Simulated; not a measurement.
Two inputs for ZrO₂

Cell: a refined structure from the COD, atoms as given.

```cif
data_ZrO2
_symmetry_space_group_name_H-M 'P4_2/nmc:1'
_symmetry_Int_Tables_number 137
_cell_length_a 3.5961
_cell_length_b 3.5961
_cell_length_c 5.1770
_cell_angle_alpha 90.000
_cell_angle_beta 90.000
_cell_angle_gamma 90.000
loop_
_atom_site_label
_atom_site_type_symbol
_atom_site_symmetry_multiplicity
_atom_site_Wyckoff_symbol
_atom_site_fract_x
_atom_site_fract_y
_atom_site_fract_z
Zr Zr 2 a 0.0000 0.0000 0.0000
O O 4 d 0.0000 0.5000 0.2030
```

One atom of each set is listed.

Reference run. All values are calculated (DFT, PBE, plane waves and PAW, scalar-relativistic, 420 eV cutoff, Γ-centred 8×8×6 k-points, Fermi–Dirac smearing 0.02 eV), not measured.

(1) The input is changed as follows: `hamiltonian.dispersion`: not typed → d3bjatm; `kpoints.mp_grid.shift`: not typed → [0.5, 0.5, 0.5]. What happens to V_zz (10²¹ V/m²) and η?

Results:

(1) 

```tsv
site	V_zz reference	η reference	V_zz changed	η changed
Zr	4.81	0.00	4.81	0.00
O	0.89	0.13	0.89	0.13
```

All printed values agree. The dispersion term itself leaves the density as it is. SCF iterations: 6 and 6.

On the reference run: At this cell the PBE pressure is 5 GPa, so with PBE the cell would grow if it were relaxed. Without spin–orbit coupling (the program notes it for Zr) the gradients can shift by some per cent, and by up to a factor of two, as the program warns.

Time and hardware: of two timed runs behind this (inputs of 6 atoms), the shorter took 4.3 s of wall time and the longer 5.7 s, on one thread of Intel Xeon 6975P-C (Granite Rapids). Launch command: `dft run input.yaml --threads 1 --pin off --max-ram 3072MiB --backend cpu --events-out ev --progress --plain --runs-dir out`. The hosts were shared, so the times are rough. The program was a development build.
